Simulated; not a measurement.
CdHgTe2: a fit and a missing row

CdHgTe2, R3m, a = 4.599 Å, c = 22.485 Å. The structure is a Materials Project entry; whether it is the stable form wasn't checked. The program: PBEsol, PAW, 420 eV, Γ-centred 12×12×12 mesh on 4 atoms, Gaussian smearing 0.10 eV; no spin polarisation. Shape and atoms are relaxed at each volume; pressure is positive in compression.

| V (Å³/atom) | P (GPa) |
| --- | --- |
| 32.263 | 3.00 |
| 33.292 | 1.37 |
| 34.322 | 0.00 |
| 35.352 | -1.14 |
| 36.381 | ? |

Q: Take V0 = 34.322 Å³/atom, fit the third-order Birch–Murnaghan form to the other rows, and predict the missing pressure.

A: With the Eulerian strain f = ½[(V0/V)^(2/3) − 1] and y = P/[3f(1 + 2f)^(5/2)], the form is the line y = B0 + 1.5 B0 (B0′ − 4) f. Rows (f, y): 0.02105, 42.9; 0.01026, 42.3; -0.00976, 40.9. Means f = 0.007183, y = 42.033; Σ(Δf)² = 0.0004888, ΣΔfΔy = 0.03204; the slope is their ratio. y = 41.56 + 65.55 f GPa, so B0 = 41.6 GPa and B0′ = 4 + 2 × (65.55)/(3 × 41.56) = 5.05. At V = 36.381, f = -0.01905, y = 40.31 and P = -2.09 GPa. The run gave -2.10 GPa, so the fit is 0.01 GPa too high, a small miss on the scale of the series. The form still works here, 33 % of the fitted range beyond its end.

Spin–orbit coupling is left out, which can shift energies with elements as heavy as these.

Wall time of the runs with 4 atoms in the input, where recorded: PBEsol fixed-volume relaxation (4 runs), 1.8 to 3.2 min each on one thread of Intel Xeon 6975P-C (Granite Rapids); PBEsol cell relaxation, 10 min on one thread of Arm Neoverse V2. The times give a sense of scale, and aren't a controlled comparison. The hosts were shared with other jobs. The program was a development build.
